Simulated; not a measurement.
This is a single-point calculation with a plane-wave code on Cd₂TeSe (R3m) from a database structure; the level of theory is PBE. The cell was relaxed with r2SCAN and then strained, so it isn't that functional's minimum.

input.yaml:
```yaml
crystal:
  lattice:
    - [2.2453375771, 1.2963462545, 7.3301142996]
    - [-2.2453375771, 1.2963462545, 7.3301142996]
    - [0.0, -2.5926925091, 7.3301142996]
  atoms:
    - { symbol: Cd, position: [0.0052628032, 0.0052628032, 0.0052628032] }
    - { symbol: Cd, position: [0.4948711653, 0.4948711653, 0.4948711653] }
    - { symbol: Te, position: [0.6239434109, 0.6239434109, 0.6239434109] }
    - { symbol: Se, position: [0.1259236205, 0.1259236205, 0.1259236205] }
kpoints:
  mp_grid: { grid: [6, 6, 6] }
  band_path:
    path:
      - [0.0, 0.0, 0.0]
      - [-0.5, -0.5, -0.5]
      - [-0.5, -0.1875177816, -0.8124822184]
      - [-0.1875177816, 0.1875177816, -0.5]
      - [0.0, 0.0, -0.5]
      - [0.0, 0.3437588908, -0.3437588908]
      - [-0.3437588908, 0.0, -0.6562411092]
      - [-0.5, 0.0, -0.5]
    npoints: 1
hamiltonian:
  xc: pbe
scf:
  occupations: { method: fermi_dirac, width: 0.02 }
  n_extra_bands: 5
output:
  forces: true
  stress: true
  eigenvalues: true
  write_density: true
  write_potential: true
  elf: true
  volumetric_format: npy
```

Run as `dft run input.yaml --threads 4 --pin off --max-ram 4608MiB --backend cpu --events-out ev --progress --plain --runs-dir out`. Wall time 2.1 s on 4 threads of AMD EPYC 9R45 96-Core Processor (Zen 5) (shared host), load about 0.3 per core; peak host memory 0.56 GiB.

Problem. Predict the output.

Solution. What the program printed (shortened):
```
scf.n_extra_bands = 5 over 36 filled bands (N_el = 72.0): the run solves 41 bands
Pseudopotential: Cd, paw, valence charge 20, recommended cutoff 420 eV (normal)
Pseudopotential: Te, paw, valence charge 16, recommended cutoff 420 eV (normal)
Pseudopotential: Se, paw, valence charge 16, recommended cutoff 420 eV (normal)
Functional definition: PBE
Crystal: 4 atoms, lattice volume = 128.016 Å³
Basis set: ecut = 420 eV, 2467 PW (Γ), FFT grids on a1−a2, a2, −a2+a3
Symmetry: 6 space group operations
Space group: R3m (ITA 160)
k-points: 32 of 216 (time reversal used)
SCF iter   1: HF=-28960.046918 eV  Δρ=1.20e-3  dr2=4.03e-3
preconditioner: auto → Resta (q_TF=auto, 2.479 Å⁻¹)  ε∞=4.4  [insulator: Δε(μ)=0.197 eV  σ=0.020 eV  ℏωp=19.7 eV]
SCF iter   2: HF=-28960.047141 eV  Δρ=6.57e-4  dr2=1.16e-3
SCF iter   3: HF=-28960.047138 eV  Δρ=2.68e-4  dr2=9.11e-5
SCF iter   4: HF=-28960.047156 eV  Δρ=1.05e-4  dr2=2.16e-5
SCF iter   5: HF=-28960.047187 eV  Δρ=3.34e-5  dr2=2.65e-6
SCF iter   6: HF=-28960.047191 eV  Δρ=1.07e-5  dr2=1.81e-7
SCF iter   7: HF=-28960.047191 eV  Δρ=3.79e-6  dr2=2.08e-8
SCF 1 converged in 7 iterations: F = -28960.047191 eV  dr2 = 2.08e-8
NSCF: frozen V_eff on 8 k-points
SCF converged after 7 iterations
Free energy (F): -28960.047191 eV
Internal energy: -28960.047169 eV  (E = F + TS)
E sigma→0 (E₀):  -28960.047180 eV
Entropy (-TS):   -0.000023 eV (-0.006 meV/atom)
Fermi energy:    7.370846 eV
--- Per-component energies (eV) ---
  E_band       = -1705.794333
  E_kinetic    = 1308.329147
  E_local      = -11983.244017
  E_nonlocal   = -838.834146
  E_hartree    = 5847.661560
  E_xc         = -581.553439
  E_vxc        = -644.992087
  E_paw        = -14740.854154
  E_vpaw       = -1242.373006
  E_ewald      = -7971.551311
  E_smearing   = -0.000023
--- Forces (eV/Å), atoms counted from 1 ---
  atom   1  Cd      0.00000      0.00000    -0.01278
  atom   2  Cd      0.00000      0.00000      0.01606
  atom   3  Te      0.00000      0.00000    -0.01500
  atom   4  Se      0.00000      0.00000      0.01171
--- Stress (GPa, compression-positive) ---
        1.186809       0.000000       0.000000
        0.000000       1.186809       0.000000
        0.000000       0.000000       1.174960
  P = ⅓ Tr σ = 1.1829 GPa (11.829 kbar)
```
The trailing digits, and the zero of the energies, depend on the potentials and thresholds.

bands.tsv, columns around the gap (it counts bands from 0):
```tsv
# k_distance	band_31	band_32	band_33	band_34	band_35	band_36	band_37	band_38	band_39
# fermi_ev = 7.370846
# [0, 0, 0] at k_distance = 0.000000
# [-0.5, -0.5, -0.5] at k_distance = 0.428587
# [-0.5, -0.1875177816, -0.8124822184] at k_distance = 1.303014
# [-0.1875177816, 0.1875177816, -0.5] at k_distance = 1.606085
# [0, 0, -0.5] at k_distance = 2.130821
# [0, 0.3437588908, -0.3437588908] at k_distance = 2.633200
# [-0.3437588908, 0, -0.6562411092] at k_distance = 2.923359
# [-0.5, 0, -0.5] at k_distance = 3.360572
# levels_relative_to = fermi_ev
0.000	-1.237	-1.237	-0.401	-0.112	-0.112	0.093	1.992	4.925	4.925
0.429	-2.935	-1.137	-1.137	-0.275	-0.275	1.323	2.281	4.766	5.360
1.303	-4.202	-2.809	-2.434	-1.793	-1.493	3.073	3.248	4.322	5.212
1.606	-4.202	-2.809	-2.434	-1.793	-1.493	3.073	3.248	4.322	5.212
2.131	-4.094	-2.382	-2.150	-1.952	-1.243	2.756	3.140	4.218	4.574
2.633	-4.192	-2.880	-2.412	-1.826	-1.505	3.036	3.472	4.358	5.065
2.923	-4.192	-2.880	-2.412	-1.826	-1.505	3.036	3.472	4.358	5.065
3.361	-4.351	-2.180	-2.098	-1.028	-0.923	1.669	2.634	2.827	5.457
```
In order the rows are Γ, T, H₂, H₀, L, S₀, S₂, F.

Planar averages along the third cell vector, from rho_z.tsv and v_z.tsv (valence density with its augmentation; electrostatic potential energy of an electron, of which only differences have a meaning):

| z (Å) | ρ (e/Å³) | v_es (eV) |
| --- | --- | --- |
| 0.00 | 0.807 | 5.92 |
| 0.24 | 0.873 | 5.89 |
| 0.49 | 0.921 | 5.97 |
| 0.73 | 0.936 | 6.13 |
| 0.97 | 0.877 | 6.35 |
| 1.21 | 0.728 | 6.60 |
| 1.46 | 0.536 | 6.87 |
| 1.70 | 0.371 | 7.10 |
| 1.94 | 0.270 | 7.23 |
| 2.19 | 0.229 | 7.24 |
| 2.43 | 0.237 | 7.18 |
| 2.67 | 0.291 | 7.05 |
| 2.92 | 0.385 | 6.76 |
| 3.16 | 0.507 | 6.31 |
| 3.40 | 0.639 | 5.91 |
| 3.64 | 0.758 | 5.75 |
| 3.89 | 0.842 | 5.89 |
| 4.13 | 0.875 | 6.30 |
| 4.37 | 0.857 | 6.86 |
| 4.62 | 0.795 | 7.40 |
| 4.86 | 0.703 | 7.77 |
| 5.10 | 0.592 | 7.92 |
| 5.35 | 0.477 | 7.89 |
| 5.59 | 0.370 | 7.74 |
| 5.83 | 0.284 | 7.52 |
| 6.07 | 0.234 | 7.28 |
| 6.32 | 0.226 | 7.11 |
| 6.56 | 0.266 | 7.06 |
| 6.80 | 0.347 | 7.00 |
| 7.05 | 0.461 | 6.79 |
| 7.29 | 0.591 | 6.42 |
| 7.53 | 0.712 | 6.10 |

PBE gives a direct gap of 0.20 eV at Γ. The gap is the least over the mesh and the extra points. At this geometry PBE finds +1.18 GPa, compression counted positive: its own equilibrium volume is larger.

(Simulation; spin polarisation is off.)

No spin-orbit coupling is included; it can move band edges with weight on the heavy atoms by tenths of an eV.
